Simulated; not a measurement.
Input and command of a calculation (plane waves; scalar-relativistic PAW potentials unless the input names others):

```yaml
crystal:
  lattice:
    - [3.9639933, -0.00012139, 0.00627928]
    - [-1.98211804, 3.96109733, 0.15006316]
    - [0.77144729, 1.11745359, 0.49237455]
  atoms:
    - { symbol: Ag, position: [0.0, 0.6666666667, 0.0] }
    - { symbol: Ag, position: [0.0, 0.3333333333, 0.0] }
    - { symbol: Ag, position: [0.0, 0.0, 0.0] }
basis:
  ecutwfc: 420
kpoints:
  mp_grid: { grid: [5, 5, 40] }
hamiltonian:
  xc: lda
scf:
  occupations: { method: gaussian, width: 0.1 }
  max_iter: 50
output:
  forces: true
  eigenvalues: true
  stress: true
```

```bash
dft run input.yaml --threads 8 --pin off --max-ram 20480MiB --backend cpu --events-out ev --progress --plain --runs-dir out
```

Abridged log:
```
Basis set: ecut = 420 eV, 149 PW (Γ), FFT grids on a1+a2−3a3, −a1+a3, a3
Bands: 35, of which v1, the nominal top of the filled ones, is band 29 counted from 1 (28 counted from 0)
Symmetry: 6 space group operations
k-points: 501 of 1000
SCF iter   1: F=—  HF=-21716.774739 eV  |F-HF|=—  |Δ(HF+E_count)|=         —  Δρ=2.00e0  dr2=5.25e1  ethr=1.77e-3  ⟨swp⟩=3.1  Hψ=74204  notcnv=0  defer=25
SCF iter   2: F=—  HF=-21803.596401 eV  |F-HF|=—  |Δ(HF+E_count)|=    8.68e1  Δρ=6.61e-1  dr2=1.02e1  ethr=1.77e-3  ⟨swp⟩=5.9  Hψ=68745  notcnv=0  defer=889
SCF iter   3: F=—  HF=-21797.325620 eV  |F-HF|=—  |Δ(HF+E_count)|=    6.27e0  Δρ=2.72e-2  dr2=9.05e-3  ethr=1.77e-3  ⟨swp⟩=3.6  Hψ=41502  notcnv=0  defer=899
SCF iter   4: F=—  HF=-21797.475582 eV  |F-HF|=—  |Δ(HF+E_count)|=   1.50e-1  Δρ=6.98e-3  dr2=7.62e-4  ethr=1.59e-5  ⟨swp⟩=2.5  Hψ=37266  notcnv=0  defer=901
SCF iter   5: F=—  HF=-21797.478993 eV  |F-HF|=—  |Δ(HF+E_count)|=   3.41e-3  Δρ=5.68e-4  dr2=4.77e-6  ethr=1.34e-6  ⟨swp⟩=2.1  Hψ=31159  notcnv=0  defer=901
SCF iter   6: F=—  HF=-21797.479010 eV  |F-HF|=—  |Δ(HF+E_count)|=   1.68e-5  Δρ=2.12e-5  dr2=4.88e-9  ethr=1.75e-10  ⟨swp⟩=12.5  Hψ=95020  notcnv=0
SCF iter   7: F=-21797.479010 eV  HF=-21797.479010 eV  |F-HF|=6.91e-11  |Δ(HF+E_count)|=   3.30e-8  Δρ=1.56e-6  dr2=2.61e-11  ethr=8.56e-12  ⟨swp⟩=2.1  Hψ=53438  notcnv=0
Error: refused after 7 iterations: one_centre_occupation = 2.42e0 (threshold 2.00e0); read on the Ag atom at site 2 (counted from 0), in its partial waves of l = 1. The loop had accepted its state. The figure is how many electrons the atom's PAW partial-wave expansion lays in one spin orbital inside its sphere. Of a state that the partial waves describe, at an atom whose sphere does not reach far into another's, it is at most what a level can hold: about one, and more with the corrected tetrahedra; the threshold leaves room over one. Most likely the run has filled a ghost state, a level that t ...
```

The run was meant for a cell not far from equilibrium. Find the fault.

The fault is a lattice far too small (lattice vectors times 0.529). Setting it back cures it. The SCF loop closed, but the program refused the state that it reached. A reference run of the cell with lattice vectors 7.4909 -0.0002 0.0119; -3.7457 7.4854 0.2836; 1.4578 2.1117 0.9305 Å and the atoms in their places converged, and the end of its own relaxation has pressure 2.34 GPa, largest force 0.000 eV/Å, no gap on the mesh (its cell was held, or driven to that pressure on purpose).

The run took 2 s on 8 threads of Intel(R) Xeon(R) Platinum 8488C (Sapphire Rapids) (shared host), peak memory 0.48 GiB.